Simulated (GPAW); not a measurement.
Input of a GPAW 26.7.0 run:

The input run.py:

```python
import numpy as np
from ase import Atoms
from ase.dft.bandgap import bandgap
from ase.io import write
from ase.units import GPa
from gpaw import GPAW, PW, setup_paths
from gpaw.spinorbit import soc_eigenstates

setup_paths.insert(0, '.')

atoms = Atoms(['Sn', 'S', 'S'],
              cell=[[3.639, 0.0, 0.0],
                    [-1.8195, 3.1514664444, 0.0],
                    [0.0, 0.0, 5.868]],
              scaled_positions=[[0.0, 0.0, 0.0],
                                [0.6666666667, 0.3333333333, 0.75],
                                [0.3333333333, 0.6666666667, 0.25]],
              pbc=True)

calc = GPAW(mode=PW(600),
            xc='GGA_X_PW91+GGA_C_PW91',
            kpts={'size': (6, 6, 3), 'gamma': True},
            occupations={'name': 'fermi-dirac', 'width': 0.05},
            nbands=24,
            convergence={'density': 1e-05, 'energy': 1e-05},
            maxiter=150,
            txt='gpaw.txt')
atoms.calc = calc
energy = atoms.get_potential_energy()
forces = atoms.get_forces()
stress = atoms.get_stress()
calc.write('gs.gpw')
write('result.traj', atoms)
print(f'Energy: {energy:.6f} eV')
print('Forces (eV/A):')
print(forces.round(4))
print('Stress (GPa):', (stress / GPa).round(3))
print('Fermi level:', round(calc.get_fermi_level(), 4), 'eV')
print(f'Gap: {bandgap(calc)[0]:.4f} eV, direct: {bandgap(calc, direct=True)[0]:.4f} eV')

path = atoms.cell.bandpath('GMKGALHA,LM,KH', npoints=80, eps=1e-4)
bs_calc = calc.fixed_density(kpts=path, symmetry='off', nbands=38,
                             convergence={'bands': 'CBM+6.0', 'eigenstates': 1e-6}, txt='bands.txt')
bs = bs_calc.band_structure()
bs.write('bs.json')
print(f'Gap on the path: {bandgap(bs_calc)[0]:.4f} eV')

soc = soc_eigenstates(bs_calc, theta=0, phi=0)
np.savetxt('soc_bands.dat', soc.eigenvalues(), fmt='%.4f')
mesh = soc_eigenstates('gs.gpw', theta=0, phi=0)
np.savetxt('soc_mesh.dat', mesh.eigenvalues(), fmt='%.4f')
print('Fermi level with spin-orbit coupling:', round(mesh.fermi_level, 4), 'eV')
```

Potentials or basis: PAW data sets generated in the run's folder for this functional, pw.

Launch:

```bash
$ gpaw-setup -f GGA_X_PW91+GGA_C_PW91 S Sn
$ OMP_NUM_THREADS=1 python run.py
```

**Question.** Predict the band gap on the k mesh.

**Answer.** 1.41 eV, indirect (least direct gap 1.93 eV).

**Question.** Estimate the pressure.

**Answer.** 4.0 GPa.

Stress tensor (GPa, compression positive):
```
4.15 0.00 0.00
0.00 4.15 0.00
0.00 0.00 3.62
```

Caveat: spin-orbit coupling was added after a scalar SCF, so levels and gaps hold it while energy, forces, pressure and moments don't; this program's spin-orbit splittings come out too wide for heavy elements; this functional lacks dispersion, which binds the layers, so the pressure and a relaxed spacing across them are unreliable.

Time and hardware: the PW91 band structure behind this (3 atoms in its input) took 47 s (wall time) on one thread of AMD EPYC 9R14 (Zen 4). The host was shared with other jobs, which can slow a run.
